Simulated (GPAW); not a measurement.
CrB2:

```
Cr B
1.0
     2.97000    0.00000    0.00000
    -1.48500    2.57210    0.00000
     0.00000    0.00000    3.07000
Cr B
1 2
Direct
  0.00000 0.00000 0.00000
  0.66667 0.33333 0.50000
  0.33333 0.66667 0.50000
```

Base run:

```yaml
Program: GPAW 26.7.0
Functional: PBEsol
Potentials_or_basis: PAW data sets generated in the run's folder for this functional
Cutoff: 800 eV
Basis: pw
k_mesh: 8 × 8 × 6
Occupations: fermi-dirac, width 0.05 eV
Spin: collinear spin, ferromagnetic start
Starting_moments: "[3.0, 0.0, 0.0] μB"
Hubbard_terms: Cr d U = 3 eV
```

Its results: pressure 11.0 GPa; net moment 2.47 μB per cell; site moments Cr +2.61; B -0.05 μB.

Question: After a change of settings the same cell gave: pressure 37.7 GPa; net moment 3.23 μB per cell; site moments Cr +3.45; B -0.07 μB. Which change was it?
A. hubbard terms from Cr d U = 3 eV to Cr d U = 6 eV
B. hubbard terms from Cr d U = 3 eV to none
C. hubbard terms from Cr d U = 3 eV to Cr d U = 8 eV

Answer: C.

Caveats: a cell with one magnetic atom can't hold antiferromagnetic order, which such compounds often take; the U is typed as a test and isn't derived for this compound; the pressure on the cell as given is tens of GPa (some runs).

Wall times with 3 atoms in the input: PBEsol+U band structure (6 runs), 54 to 59 s each; PBEsol band structure, 64 s. They ran on one thread of Arm Neoverse V2. Each time covers all that its run computed. The hosts were shared, so the times are rough.
